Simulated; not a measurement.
A crystal relaxed with r2SCAN has space group I4/mcm (No. 140) and a = 8.145 Å, c = 15.021 Å.

```csv
atom,site,x,y,z
Cs,4a,0.0000,0.0000,0.2500
Xx,8h,0.3327,0.8327,0.0000
Cl,4c,0.0000,0.0000,0.0000
Cl,16l,0.6546,0.8454,0.1236
```

The r2SCAN gap is indirect, 4.26 eV (k = (0.271, -0.281, 0.281) to M), below the direct gap of 4.41 eV at G–M (0.10 of the way from G). A second conduction valley, at Γ, lies only 26 meV higher, so their order isn't settled. The HSE06 gap is indirect, 4.82 eV (G–M (0.29 of the way from G) to M), below the direct gap of 4.93 eV at G–M (0.10 of the way from G). A second conduction valley, at Γ, lies only 28 meV higher, so their order isn't settled. Meshes: r2SCAN 4×4×4, HSE06 4×4×4. r2SCAN's ε∞ is 3.9 along x and y, 3.0 along z.

**Question.** Which element is Xx?
A. Sn
B. Si
C. Ge
D. Pb

**Answer.** D. Xx is Pb: CsPb2Cl5 (I4/mcm) from a database structure. Cs has 10 Cl at 3.62–3.76 Å; Pb has 8 Cl at 2.77–3.21 Å; Cl has 4 Pb at 3.03 Å and 2 Cs at 3.76 Å; Cl has 3 Pb at 2.77–3.21 Å and 2 Cs at 3.62 Å.

No spin polarisation and no zero-point or thermal motion.

Spin-orbit coupling is left out; in compounds of Pb, Bi, Tl or Hg it can lower a gap by up to about 1 eV, split its edges or invert the bands.

Where an edge lies off the special points, it is a point of the mesh or the k point where a search put PBE's edge or least direct gap, reused for the other functionals, whose own edges may lie a little apart.

Coordinates of k points refer to the reciprocal vectors of the primitive cell of the runs.

For a response run the program warns that the ground state's bands aren't all converged, so ε∞ carries an extra error.

Cost: 7 timed runs behind this (inputs of 16 atoms) took 9.3 s to 6.7 min of wall time each (median 54 s), on one NVIDIA H100 GPU, with 2 threads of AMD EPYC 7R13 (Zen 3). For example: PBE band structure, 9.3 s; r2SCAN single point, 14 s; PBE relaxation, 41 s; r2SCAN relaxation, 54 s; HSE06 single point, 6.7 min. Each time covers all that its run computed. The hosts were shared, so the times are rough. The program was a development build.
